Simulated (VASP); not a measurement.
Set up this calculation in VASP 6.6.1, as the native input.

```
Task                   : relaxation of cell and atoms
Functional             : PBEsol
Dispersion             : D3(BJ)
Potentials or basis    : VASP PAW PBE potentials, release 64 (Zr_sv)
Cutoff                 : 600 eV
k mesh                 : 10 × 10 × 10
Occupations            : fermi-dirac, width 0.05 eV
Spin                   : no spin polarisation
Further INCAR settings : ALGO = Fast; EDIFF = 1e-06; IBRION = 2; EDIFFG = -0.005; NSW = 40; ISIF = 3
```

The structure of Zr lies in POSCAR:

```
Zr
1.0
   -1.8100000000      1.8100000000      1.8100000000
    1.8100000000     -1.8100000000      1.8100000000
    1.8100000000      1.8100000000     -1.8100000000
Zr
1
Direct
    0.0000000000      0.0000000000      0.0000000000
```

This isn't the form of Zr at room conditions, which is hcp.

The input as run:

INCAR

```
SYSTEM = Zr
ALGO     = Fast           ! electronic algorithm
EDIFF    = 1E-6           ! SCF threshold, eV
EDIFFG   = -0.005         ! ionic threshold
ENCUT    = 600            ! plane-wave cutoff, eV
GGA      = PS             ! functional
IBRION   = 2              ! ionic algorithm
ISIF     = 3              ! what is computed and relaxed
ISMEAR   = -1             ! smearing method
IVDW     = 12             ! dispersion correction
LASPH    = .True.         ! aspherical terms in the spheres
LCHARG   = .False.        ! write CHGCAR
LREAL    = .False.        ! projectors in reciprocal space
LWAVE    = .False.        ! write WAVECAR
NELM     = 80             ! most SCF steps
NSW      = 40             ! ionic steps
PREC     = Accurate       ! precision mode
SIGMA    = 0.05           ! smearing width, eV
```

KPOINTS

```
k-points
0
Gamma
  10 10 10
  0 0 0
```

Potentials or basis: VASP PAW PBE potentials, release 64 (Zr_sv).

Launch:

```sh
$ cat potpaw_PBE.64/Zr_sv/POTCAR > POTCAR
$ mpirun -np 1 vasp_std > vasp.out
```

Results of the run:

```json
{
 "Relaxed volume": "20.70 Å³/atom",
 "Relaxed cell": "a = 2.996 Å, b = 2.996 Å, c = 2.996 Å, α = 109.47°, β = 109.47°, γ = 109.47°",
 "Space group after relaxing (to 0.05 Å)": "Im-3m (No. 229)",
 "Energy gained by relaxing": "113.9 meV/atom",
 "Ionic steps": "6",
 "Pressure after relaxing": "0.0 GPa",
 "Band gap on the k mesh": "none (metal or under the smearing width)",
 "Dispersion energy per atom": "-0.649 eV"
}
```

Caveat: the PAW data sets were made with another functional, which shifts forces and pressure a little; the volume moved by -13 % from the deposited cell, more than functionals usually miss; pairwise dispersion overbinds metals, which lowers pressure and volume.

It took 94 s on 1 thread of Intel(R) Xeon(R) Platinum 8488C (Sapphire Rapids) (shared host), peak memory 0.18 GiB.
